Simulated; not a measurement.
This script for a convergence test of the plane-wave cutoff of SnS, space group F-43m with the program through its Python package holds a mistake.

`run_ecut.py`
```python
import csv

import dft as az


def main() -> None:
    sns = (
        az.Lattice.fcc(6.530284)
        .space_group(216)
        .atom('Sn', (0.0, 0.0, 0.0))
        .atom('S', (0.25, 0.25, 0.25))
        .primitive()
    )

    calc = (
        sns.calculation()
        .functional('pbesol')
        .kpoints(6, 6, 6)
        .occupations(az.OccupationsMethod.FIXED)
        .scf(tolerance=1e-09)
    )

    rows = []
    for value in [250, 300, 350, 400, 450, 500]:
        summary = calc.basis(value).run(threads=1, backend='cpu').report
        rows.append((value, summary['etot'] / len(summary['lattice']['sites']), summary['n_iterations'], summary['n_pw']))

    with open('ecut.csv', 'w', newline='') as handle:
        writer = csv.writer(handle)
        writer.writerow(['cutoff (eV)', 'F/atom (eV)', 'iterations', 'plane waves'])
        writer.writerows([round(v, 5) if isinstance(v, float) else v for v in row] for row in rows)

    for row in rows[:-1]:
        shift = 1000 * (row[1] - rows[-1][1])
        print(f'{row[0]}: {shift:+.2f} meV/atom' + ('  (within 1 meV)' if abs(shift) < 1 else ''))


if __name__ == '__main__':
    main()
```

`python run_ecut.py` gives:
```text
DeckWarning: basis.ecutwfc = 250 eV is below the records' recommended 420 eV, and the density's cutoff is lower with it unless basis.ecutrho_ratio is high enough to keep the records' density cutoff: compare with a run at a higher cutoff
Traceback (most recent call last):
  File "run_ecut.py", line 39, in <module>
    main()
    ~~~~^^
  File "run_ecut.py", line 26, in main
    rows.append((value, summary['etot'] / len(summary['lattice']['sites']), summary['n_iterations'], summary['n_pw']))
                        ~~~~~~~^^^^^^^^
KeyError: 'etot'
```
(Warnings from the package without file and line.)

Find the fault and give the corrected script.

The fault: the report has no such key (the free energy stands under free_energy_ev). The correction:

Script `run_ecut.py`:
```python
import csv

import dft as az


def main() -> None:
    sns = (
        az.Lattice.fcc(6.530284)
        .space_group(216)
        .atom('Sn', (0.0, 0.0, 0.0))
        .atom('S', (0.25, 0.25, 0.25))
        .primitive()
    )

    calc = (
        sns.calculation()
        .functional('pbesol')
        .kpoints(6, 6, 6)
        .occupations(az.OccupationsMethod.FIXED)
        .scf(tolerance=1e-09)
    )

    rows = []
    for value in [250, 300, 350, 400, 450, 500]:
        summary = calc.basis(value).run(threads=1, backend='cpu').report
        rows.append((value, summary['free_energy_ev'] / len(summary['lattice']['sites']), summary['n_iterations'], summary['n_pw']))

    with open('ecut.csv', 'w', newline='') as handle:
        writer = csv.writer(handle)
        writer.writerow(['cutoff (eV)', 'F/atom (eV)', 'iterations', 'plane waves'])
        writer.writerows([round(v, 5) if isinstance(v, float) else v for v in row] for row in rows)

    for row in rows[:-1]:
        shift = 1000 * (row[1] - rows[-1][1])
        print(f'{row[0]}: {shift:+.2f} meV/atom' + ('  (within 1 meV)' if abs(shift) < 1 else ''))


if __name__ == '__main__':
    main()
```

With that change:

```console
$ python run_ecut.py
DeckWarning: basis.ecutwfc = 250 eV is below the records' recommended 420 eV, and the density's cutoff is lower with it unless basis.ecutrho_ratio is high enough to keep the records' density cutoff: compare with a run at a higher cutoff
DeckWarning: basis.ecutwfc = 300 eV is below the records' recommended 420 eV, and the density's cutoff is lower with it unless basis.ecutrho_ratio is high enough to keep the records' density cutoff: compare with a run at a higher cutoff
DeckWarning: basis.ecutwfc = 350 eV is below the records' recommended 420 eV, and the density's cutoff is lower with it unless basis.ecutrho_ratio is high enough to keep the records' density cutoff: compare with a run at a higher cutoff
DeckWarning: basis.ecutwfc = 400 eV is below the records' recommended 420 eV, and the density's cutoff is lower with it unless basis.ecutrho_ratio is high enough to keep the records' density cutoff: compare with a run at a higher cutoff
250: +282.38 meV/atom
300: +23.33 meV/atom
350: +2.42 meV/atom
400: +0.83 meV/atom  (within 1 meV)
450: +0.21 meV/atom  (within 1 meV)
```
(Warnings from the package without file and line.)

It writes `ecut.csv`:
```csv
cutoff (eV),F/atom (eV),iterations,plane waves
250,-3417.15533,8,609
300,-3417.41438,7,869
350,-3417.43528,8,1037
400,-3417.43688,8,1243
450,-3417.4375,7,1459
500,-3417.43771,7,1807
```

What to keep in mind:
- This cell is a computed structure, which may not be the phase found in nature.
- Shifts are counted from the last row, which is itself no proven limit.
- Run time: 7 s on 1 thread of Arm Neoverse V2 (shared host), peak memory 0.37 GiB.
